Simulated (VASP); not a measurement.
Wanted: the native input for a VASP 6.6.1 run.

| Property | Result |
| --- | --- |
| Task | single point |
| Functional | PBE |
| Potentials or basis | VASP PAW PBE potentials, release 64 (Cd, Ti_sv, O) |
| Cutoff | 520 eV |
| k mesh | 7 × 7 × 7 |
| Occupations | fermi-dirac, width 0.05 eV |
| Spin | no spin polarisation |
| Further INCAR settings | ALGO = Normal; EDIFF = 1e-07; NBANDS = 29 |

The structure of TiCdO3 lies in POSCAR:

```
TiCdO3
1.0
    3.8869780000      0.0000000000      0.0000000000
    0.0000000000      3.8869780000      0.0000000000
    0.0000000000      0.0000000000      3.8869780000
Cd Ti O
1 1 3
Direct
    0.0000000000      0.0000000000      0.0000000000
    0.5000000000      0.5000000000      0.5000000000
    0.0000000000      0.5000000000      0.5000000000
    0.5000000000      0.0000000000      0.5000000000
    0.5000000000      0.5000000000      0.0000000000
```

The cell comes from a database or a generator and needn't be the stable form of this composition.

The input as run:

INCAR

```
ALGO = Normal ; EDIFF = 1E-7
ENCUT = 520 ; GGA = PE
ISIF = 2 ; ISMEAR = -1
LASPH = T ; LCHARG = F
LREAL = F ; LWAVE = F
NBANDS = 29 ; NELM = 60
PREC = Accurate ; SIGMA = 0.05
```

KPOINTS

```
k-points
0
Gamma
  7 7 7
```

Potentials or basis: VASP PAW PBE potentials, release 64 (Cd, Ti_sv, O).

The run is started by

```console
$ cat potpaw_PBE.64/Cd/POTCAR potpaw_PBE.64/Ti_sv/POTCAR potpaw_PBE.64/O/POTCAR > POTCAR
$ mpirun -np 1 vasp_std > vasp.out
```

Results of the run:

```json
{
  "Pressure": "-0.2 GPa",
  "Band gap on the k mesh": "none (metal or under the smearing width)"
}
```

Caveat: semilocal functionals often make such compounds metallic where correlation or magnetic order opens a gap, which also shifts bond lengths.

Run time: 25 s on 1 thread of AMD EPYC 9R45 96-Core Processor (Zen 5), on a shared host, peak memory 0.16 GiB.
